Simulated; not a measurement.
# InTe: stress in a strained cell

Aim: deform InTe (equal xy, yz and zx engineering shear strains of -4 %) and compute stress, forces and field gradients with LAPW, PAW and all-electron datasets made for the crystal.

Method: DFT PBE, scalar-relativistic.

### Step 1. Starting point

It takes space group Pm-3m (No. 221, cubic). The conventional cell has a = 3.610 Å, b = 3.610 Å, c = 3.610 Å, α = 90.00°, β = 90.00°, γ = 90.00°. In (site symmetry m-3m) is surrounded by 8 Te at 3.13 Å. Te (site symmetry m-3m) is surrounded by 8 In at 3.13 Å.

As a file:

```
In Te
1.0
     3.61000    0.00000    0.00000
     0.00000    3.61000    0.00000
     0.00000    0.00000    3.61000
In Te
1 1
Direct
  0.00000 0.00000 0.00000
  0.50000 0.50000 0.50000
```

Atoms are numbered in the order of the input: In1, Te2.

### Step 2. After the deformation

Space group Pm-3m before, R-3m after.

### Step 3. Full-potential LAPW

input.yaml

```yaml
crystal:
  lattice:
    - [3.61, -0.0722, -0.0722]
    - [-0.0722, 3.61, -0.0722]
    - [-0.0722, -0.0722, 3.61]
  atoms:
    - { symbol: In, position: [0.0, 0.0, 0.0] }
    - { symbol: Te, position: [0.5, 0.5, 0.5] }
kpoints:
  mp_grid: { grid: [10, 10, 10] }
scf:
  occupations: { method: fermi_dirac, width: 0.03 }
hamiltonian:
  xc: pbe
  pseudopotentials: { kind: all_electron, lapw: { basis_error: 0.0005 } }
output:
  forces: true
  stress: true
  eigenvalues: true
```

### Step 4. PAW with frozen cores

input.yaml: that of step 3 with these lines changed.

```diff
@@ -14,3 +14,3 @@
   xc: pbe
-  pseudopotentials: { kind: all_electron, lapw: { basis_error: 0.0005 } }
+  pseudopotentials: { kind: paw }
 output:
@@ -19 +19,2 @@
   eigenvalues: true
+  efg: { contact_densities: true }
```

### Step 5. All-electron PAW on datasets made for the crystal

input.yaml: that of step 4 with these lines changed.

```diff
@@ -14,3 +14,3 @@
   xc: pbe
-  pseudopotentials: { kind: paw }
+  pseudopotentials: { kind: all_electron, datasets: crystal }
 output:
```

(Steps that only read results are left out.)

What does the calculation give? Wanted: pressure; largest shear or deviatoric stress.

As calculated:

| quantity | value |
| --- | --- |
| pressure | LAPW 14.33, PAW 14.33, crystal datasets 14.33 GPa |
| largest shear or deviatoric stress (LAPW) | 0.86 GPa |

What this shows: The largest part of the stress beyond the pressure is 0.86 GPa in size; the atoms are carried along and not relaxed. No run of the undeformed cell stands beside it, so the pressure holds what the given cell had before the change. PAW: stress within 0.01 GPa of LAPW. Crystal datasets: stress within 0.01 GPa of LAPW. Spin-orbit coupling is left out, though the cell holds Te; in elements this heavy it can shift bands and gaps by tenths of an eV.

Run times: 3 timed runs behind this (inputs of 2 atoms) took 5 to 18 s of wall time each, on one thread (processor not recorded). The program was a development build.
